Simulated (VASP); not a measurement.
# AgO (C2/c) in VASP: single point with RPBE

Aim: the single point of AgO with RPBE.

All numbers are computed with VASP 6.6.1; they aren't measurements. Logs are shortened: lines on timing, memory, paths and dates and some standing lists are left out, and cuts for length are marked.

**1. The structure**

It takes space group C2/c (No. 15, monoclinic). The conventional cell has a = 5.852 Å, b = 3.478 Å, c = 5.495 Å, α = 90.00°, β = 107.50°, γ = 90.00°. Around Ag (site symmetry -1) lie 2 O at 2.04 Å. O (site symmetry 2) has 2 Ag at 2.04 Å as nearest neighbours.

**2. Single point, RPBE**

INCAR reads:

```
PREC = Accurate ; ENCUT = 520
EDIFF = 1E-6 ; ISMEAR = 0
SIGMA = 0.1 ; LREAL = F
LASPH = T ; NELM = 80
ALGO = Normal ; ISIF = 2
LWAVE = F ; LCHARG = F
GGA = RP ; NBANDS = 25
```

KPOINTS reads:

```
Automatic mesh
0
Gamma
  9 9 5
```

POSCAR reads:

```
AgO
3.4038
    0.859627475175     -0.510899582819      0.000000000000
    0.859627475175      0.510899582819      0.000000000000
   -0.485451074769      0.000000000000      1.539654105529
Ag O
2 2
Direct
    0.5000000000      0.0000000000      0.5000000000
    0.0000000000      0.5000000000      0.0000000000
    0.0840000000      0.9160000000      0.7500000000
    0.9160000000      0.0840000000      0.2500000000
```

Potentials or basis: VASP PAW PBE potentials, release 64 (Ag, O).

Started as:

```
cat potpaw_PBE.64/Ag/POTCAR potpaw_PBE.64/O/POTCAR > POTCAR
mpirun -np 1 vasp_std > vasp.out
```

OUTCAR:

```text
PREC = Accurate
   ENCUT = 520
   EDIFF = 1E-6
   ISMEAR = 0
   LREAL = F
   LASPH = T
   NELM = 80
   ISIF = 2
   GGA = RP

 ion  position               nearest neighbor table
   1  0.500  0.000  0.500-   3 2.04   4 2.04   4 2.36   3 2.36   2 3.25   2 3.25   2 3.25   2 3.25
                             2 3.36   2 3.36
   2  0.000  0.500  0.000-   4 2.04   3 2.04   4 2.36   3 2.36   1 3.25   1 3.25   1 3.25   1 3.25
                             1 3.36   1 3.36
   3  0.084  0.916  0.750-   2 2.04   1 2.04   2 2.36   1 2.36
   4  0.916  0.084  0.250-   1 2.04   2 2.04   2 2.36   1 2.36

  LATTYP: Found a base centered monoclinic cell.
 ALAT       =     5.8520000000
 B/A-ratio  =     0.5943267259
 C/A-ratio  =     0.9389952153
 COS(beta)  =    -0.3007057995

  Lattice vectors:

 A1 = (   2.9260000000,  -1.7390000000,   0.0000000000)
 A2 = (   2.9260000000,   1.7390000000,   0.0000000000)
 A3 = (  -1.6523783683,   0.0000000000,   5.2406746444)

Analysis of symmetry for initial positions (statically):
=====================================================================
 Subroutine PRICEL returns:
 Original cell was already a primitive cell.

 Routine SETGRP: Setting up the symmetry group for a
 base centered monoclinic supercell.

 Subroutine GETGRP returns: Found  4 space group operations
 (whereof  2 operations were pure point group operations)
 out of a pool of  4 trial point group operations.

The static configuration has the point symmetry S_2 .
 The point group associated with its full space group is C_2h.

Analysis of symmetry for dynamics (positions and initial velocities):
=====================================================================
 Subroutine PRICEL returns:
 Original cell was already a primitive cell.

 Routine SETGRP: Setting up the symmetry group for a
 base centered monoclinic supercell.

 Subroutine GETGRP returns: Found  4 space group operations
 (whereof  2 operations were pure point group operations)
 out of a pool of  4 trial point group operations.

The dynamic configuration has the point symmetry S_2 .
 The point group associated with its full space group is C_2h.

 Subroutine INISYM returns: Found  4 space group operations
 (whereof  2 operations are pure point group operations),
 and found     1 'primitive' translations

----------------------------------------------------------------------------------------

                                     Primitive cell

  volume of cell :      53.3324

  direct lattice vectors                    reciprocal lattice vectors
     2.926000000 -1.739000000  0.000000000     0.170881750 -0.287521564  0.053878809
     2.926000000  1.739000000  0.000000000     0.170881750  0.287521564  0.053878809
    -1.652378368  0.000000000  5.240674644     0.000000000  0.000000000  0.190815127

  length of vectors
     3.403762183  3.403762183  5.495000000     0.338780384  0.338780384  0.190815127

  position of ions in fractional coordinates (direct lattice)
     0.500000000  0.000000000  0.500000000
     0.000000000  0.500000000  0.000000000
     0.084000000  0.916000000  0.750000000
     0.916000000  0.084000000  0.250000000

  ion indices of the primitive-cell ions
   primitive index   ion index
                 1           1
                 2           2
                 3           3
                 4           4

----------------------------------------------------------------------------------------

 KPOINTS: Automatic mesh

Automatic generation of k-mesh.
 Grid dimensions read from file:
 generate k-points for:    9    9    5

 Generating k-lattice:

  Cartesian coordinates                     Fractional coordinates (reciprocal lattice)
     0.018986861 -0.031946840  0.005986534     0.111111111  0.000000000  0.000000000
     0.018986861  0.031946840  0.005986534     0.000000000  0.111111111  0.000000000
     0.000000000  0.000000000  0.038163025     0.000000000  0.000000000  0.200000000

  Length of vectors
     0.037642265  0.037642265  0.038163025

  Shift w.r.t. Gamma in fractional coordinates (k-lattice)
     0.000000000  0.000000000  0.000000000

 Subroutine IBZKPT returns following result:
 ===========================================

 Found    115 irreducible k-points:

 Following reciprocal coordinates:
            Coordinates               Weight
  0.000000  0.000000  0.000000      1.000000
  0.111111  0.000000 -0.000000      4.000000
  0.222222  0.000000  0.000000      4.000000
  0.333333  0.000000 -0.000000      4.000000
  0.444444  0.000000  0.000000      4.000000
  0.111111  0.111111 -0.000000      2.000000
[... 16 lines left out ...]
 -0.333333  0.333333  0.000000      2.000000
  0.444444  0.444444  0.000000      2.000000
 [... further k-points ...]
   k-points           NKPTS =    115   k-points in BZ     NKDIM =    115   number of bands    NBANDS=     25
   number of dos      NEDOS =    301   number of ions     NIONS =      4
   total plane-waves  NPLWV =  32928
   dimension x,y,z NGX =    28 NGY =   28 NGZ =   42
   dimension x,y,z NGXF=    56 NGYF=   56 NGZF=   84
   ions per type =               2   2
   NGX,Y,Z   is equivalent  to a cutoff of  13.68, 13.68, 12.71 a.u.
   NGXF,Y,Z  is equivalent  to a cutoff of  27.35, 27.35, 25.41 a.u.
 SYSTEM =  unknown system
   PREC   = accura    normal or accurate (medium, high low for compatibility)
   ISTART =      0    job   : 0-new  1-cont  2-samecut
   ICHARG =      2    charge: 1-file 2-atom 10-const
   ISPIN  =      1    spin polarized calculation?
   LNONCOLLINEAR =      F non collinear calculations
   LSORBIT =      F    spin-orbit coupling
   LASPH  =      T    aspherical Exc in radial PAW
   ENCUT  =  520.0 eV  38.22 Ry    6.18 a.u.   6.33  6.33 10.22*2*pi/ulx,y,z
   NELM   =     80;   NELMIN=  2; NELMDL= -5     # of ELM steps
   EDIFF  = 0.1E-05   stopping-criterion for ELM
   LREAL  =      F    real-space projection
   EDIFFG = 0.1E-04   stopping-criterion for IOM
   NSW    =      0    number of steps for IOM
   IBRION =     -1    ionic relax: 0-MD 1-quasi-New 2-CG
   NFREE  =      0    steps in history (QN), initial steepest desc. (CG)
   ISIF   =      2    stress and relaxation
   ISYM   =      2    0-nonsym 1-usesym 2-fastsym
   POTIM  = 0.5000    time-step for ionic-motion
   TEBEG  =    0.0;   TEEND  =   0.0 temperature during run
   PSTRESS=    0.0 pullay stress
   NELECT =      34.0000    total number of electrons
   NUPDOWN=      -1.0000    fix difference up-down
   EMIN   =  10.00;   EMAX   =-10.00  energy-range for DOS
   EFERMI =   0.00;   METHOD = LEGACY
   ISMEAR =     0;   SIGMA  =   0.10  broadening in eV -4-tet -1-fermi 0-gaus
   EFERMI_NEDOS =   21; number of points for ismear=-14 and -15
   IALGO  =     38    algorithm
   IMIX   =      4    mixing-type and parameters
     AMIX     =   0.40;   BMIX     =  1.00
     AMIX_MAG =   1.60;   BMIX_MAG =  1.00
  volume/ion in A,a.u.               =      13.33        89.98
  Fermi-wavevector in a.u.,A,eV,Ry     =   1.408978  2.662582 27.010531  1.985218
  Thomas-Fermi vector in A             =   2.531080
   LORBIT       =      0    0 simple, 1 ext, 2 COOP (PROOUT), +10 PAW based schemes
   GGA     = RP    functional components
   LHFCALC =     F    Hartree Fock is set to
   AEXX    =    0.0000 exact exchange contribution
   IVDW    =     0    specifies the selected vdW correction
   LEPSILON=     F    determine dielectric tensor
   LRPA    =     F    only Hartree local field effects (RPA)
 non-spin polarized calculation
 Gauss-broadening in eV      SIGMA  =   0.10
  energy-cutoff  :      520.00
  volume of cell :       53.33
 maximum number of plane-waves:      1451
 NGX is ok and might be reduce to    28
   NGX = 13   NGY = 13   NGZ = 21

 number of electron      34.0000003 magnetization

 Free energy of the ion-electron system (eV)
  ---------------------------------------------------
  ext. energy  EPLUGINS =         0.00000000
  ---------------------------------------------------
  free energy    TOTEN  =       -13.58292674 eV

  energy without entropy =      -13.57414255  energy(sigma->0) =      -13.57853465

 E-fermi :   5.5542     XC(G=0): -11.2323

 val. band max:        5.5335611592   @ k =   0.4444   0.3333   0.4000
 cond. band min:       5.5599093034   @ k =   0.0000   0.0000   0.2000
 fundamental gap:      0.0263481442
 Fermi energy:         5.5541869790

 k-point     1 :       0.0000    0.0000    0.0000
  band No.  band energies     occupation
      1     -13.0125      2.00000
      2     -12.0315      2.00000
      3      -1.3646      2.00000
      4      -0.6211      2.00000
      5      -0.0249      2.00000
      6       1.6435      2.00000
[... 17 lines left out ...]
     24      19.6609      0.00000
     25      22.2079      0.00000

 k-point     2 :       0.1111    0.0000   -0.0000
  band No.  band energies     occupation
      1     -12.9619      2.00000
      2     -12.0440      2.00000
      3      -1.2471      2.00000
      4      -0.5798      2.00000
      5       0.0421      2.00000
      6       1.3397      2.00000
[... 17 lines left out ...]
     24      19.4439      0.00000
     25      21.7751      0.00000

 k-point     3 :       0.2222    0.0000    0.0000
  band No.  band energies     occupation
      1     -12.8308      2.00000
      2     -12.0745      2.00000
      3      -0.9657      2.00000
      4      -0.4838      2.00000
      5       0.1670      2.00000
      6       0.7230      2.00000
[... 17 lines left out ...]
     24      19.7594      0.00000
     25      20.0877      0.00000

 k-point     4 :       0.3333    0.0000   -0.0000
  band No.  band energies     occupation
      1     -12.6761      2.00000
      2     -12.1082      2.00000
      3      -0.6823      2.00000
      4      -0.3824      2.00000
      5       0.0178      2.00000
      6       0.5068      2.00000
[... 17 lines left out ...]
     24      18.6152      0.00000
     25      19.9011      0.00000

 k-point     5 :       0.4444    0.0000    0.0000
  band No.  band energies     occupation
      1     -12.5703      2.00000
      2     -12.1317      2.00000
      3      -0.4882      2.00000
      4      -0.3526      2.00000
      5      -0.1786      2.00000
      6       0.5288      2.00000
[... 17 lines left out ...]
     24      17.8451      0.00000
     25      19.6510      0.00000

 k-point     6 :       0.1111    0.1111   -0.0000
  band No.  band energies     occupation
      1     -12.9365      2.00000
      2     -12.0713      2.00000
      3      -1.1490      2.00000
      4      -0.4976      2.00000
      5       0.0515      2.00000
      6       1.3053      2.00000
[... 17 lines left out ...]
     24      19.7175      0.00000
     25      21.9572      0.00000
[... 393 lines left out ...]
 k-point    21 :       0.4444    0.3333    0.0000
  band No.  band energies     occupation
      1     -12.4126      2.00000
      2     -12.2895      2.00000
      3      -0.8501      2.00000
      4      -0.0836      2.00000
      5       0.2397      2.00000
      6       0.4274      2.00000
[... 17 lines left out ...]
     24      17.2788      0.00000
     25      19.8136      0.00000

 k-point    22 :      -0.4444    0.3333    0.0000
  band No.  band energies     occupation
      1     -12.4150      2.00000
      2     -12.2312      2.00000
      3      -0.8445      2.00000
      4      -0.1397      2.00000
      5       0.1636      2.00000
      6       0.4085      2.00000
[... 17 lines left out ...]
     24      16.2991      0.00000
     25      19.2049      0.00000

 k-point    23 :      -0.3333    0.3333    0.0000
  band No.  band energies     occupation
      1     -12.4617      2.00000
      2     -12.1694      2.00000
      3      -0.6997      2.00000
      4      -0.1626      2.00000
      5       0.0891      2.00000
      6       0.2284      2.00000
[... 17 lines left out ...]
     24      16.0097      0.00000
     25      18.4277      0.00000

 k-point    24 :       0.4444    0.4444    0.0000
  band No.  band energies     occupation
      1     -12.3431      2.00000
      2     -12.3303      2.00000
      3      -1.1027      2.00000
      4      -0.2304      2.00000
      5       0.2680      2.00000
      6       0.7809      2.00000
[... 17 lines left out ...]
     24      17.2680      0.00000
     25      19.2666      0.00000

 [... further k-points ...]

------------------------ aborting loop because EDIFF is reached ----------------------------------------

  FORCE on cell =-STRESS in cart. coord.  units (eV):
  Direction    XX          YY          ZZ          XY          YZ          ZX
  --------------------------------------------------------------------------------------
  -------------------------------------------------------------------------------------
  Total        0.9790510      3.7777595      4.3016542      0.0000000      0.0000000      2.4070607
  in kB       29.4120164    113.4890046    129.2275117      0.0000000      0.0000000     72.3113583
  external PRESSURE =      90.7095109 kB  Pullay stress =       0.0000000 kB

 VOLUME and BASIS-vectors are now :
 -----------------------------------------------------------------------------
  energy-cutoff  :      520.00
  volume of cell :       53.33
      direct lattice vectors                 reciprocal lattice vectors
     2.926000000 -1.739000000  0.000000000     0.170881750 -0.287521564  0.053878809
     2.926000000  1.739000000  0.000000000     0.170881750  0.287521564  0.053878809
    -1.652378368  0.000000000  5.240674644     0.000000000  0.000000000  0.190815127

 POSITION                                       TOTAL-FORCE (eV/Angst)
 -----------------------------------------------------------------------------------
      0.63681     -0.86950      2.62034        -0.000000      0.000000     -0.000000
      1.46300      0.86950      0.00000        -0.000000      0.000000     -0.000000
      1.68672      1.44685      3.93051         0.000000     -0.821888     -0.000000
      2.51291     -1.44685      1.31017         0.000000      0.821888      0.000000
 -----------------------------------------------------------------------------------
    total drift:                               -0.000000      0.000000      0.000000

  FREE ENERGIE OF THE ION-ELECTRON SYSTEM (eV)
  ---------------------------------------------------
  free  energy   TOTEN  =       -13.5829267439 eV

  energy  without entropy=      -13.5741425467  energy(sigma->0) =      -13.57853465
```

It took 1.8 min on 1 thread of Intel Xeon Platinum 8259CL at 2.50GHz (Skylake/Cascade Lake), shared host; peak memory 0.26 GiB.

Results:

```
Free energy            : -13.5829 eV
Pressure               : 9.1 GPa
Largest force          : 0.822 eV/Å
Band gap on the k mesh : none (metal or under the smearing width)
```

Forces on the atoms (eV/Å):
```
Ag   0.000  0.000  0.000
Ag   0.000  0.000  0.000
O    0.000 -0.822  0.000
O    0.000  0.822  0.000
```

Stress tensor (GPa, compression positive):
```
 2.94  0.00  7.23
 0.00 11.35  0.00
 7.23  0.00 12.92
```

Levels at points of the mesh, in eV from the Fermi level:
| k point | band 14 | band 15 | band 16 | band 17 | band 18 | band 19 | band 20 | band 21 |
| --- | --- | --- | --- | --- | --- | --- | --- | --- |
| (0.00, 0.00, 0.00) | -2.48 | -1.76 | -1.37 | -0.23 | 1.00 | 1.75 | 5.24 | 8.33 |

Caveat: the PAW data sets were made with another functional, which shifts forces and pressure a little.
